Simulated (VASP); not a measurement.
Input of a VASP 6.6.1 run:

File INCAR:

```
SYSTEM = HgTe
PREC = Accurate
ENCUT = 520
EDIFF = 1E-6
ISMEAR = 0
SIGMA = 0.15
LREAL = .False.
LASPH = .True.
NELM = 100
ALGO = Fast
ISIF = 2
LWAVE = .False.
LCHARG = .True.
GGA = CA
LELF = .True.
LVHAR = .True.
NBANDS = 16
```

KPOINTS

```
regular mesh
0
Gamma
  14 14 14
  0 0 0
```

File POSCAR:

```
HgTe
1.0
   -1.3537851681      2.7075703362      2.7075703362
    2.7075703362     -1.3537851681      2.7075703362
    2.7075703362      2.7075703362     -1.3537851681
Hg Te
1 1
Direct
    0.0000000000      0.0000000000      0.0000000000
    0.7500000000      0.7500000000      0.7500000000
```

Potentials or basis: VASP PAW LDA potentials, release 64 (Hg, Te).

Launch:

```console
$ cat potpaw_LDA.64/Hg/POTCAR potpaw_LDA.64/Te/POTCAR > POTCAR
$ mpirun -np 1 vasp_std > vasp.out
```

Task: What does it give for the band gap on the k mesh?

Result: None (metal or under the smearing width).

Task: Predict the pressure.

Result: 73.6 GPa.

Task: What does it give for the largest force?

Result: 51.041 eV/Å.

Stress tensor (GPa, compression positive):
```
73.60 72.64 72.64
72.64 73.60 72.64
72.64 72.64 73.60
```

Caveat: the pressure on the cell as given is tens of GPa; forces of over 1 eV/Å show positions far from the minimum, so gaps and moduli don't describe the material at rest. The run has no spin-orbit coupling, so splittings on Hg, Te are missing.

The LDA single point behind this (2 atoms in its input) took 2.9 min of wall time on one MPI rank of AMD EPYC 7R13 (Zen 3). The host was shared with other jobs.
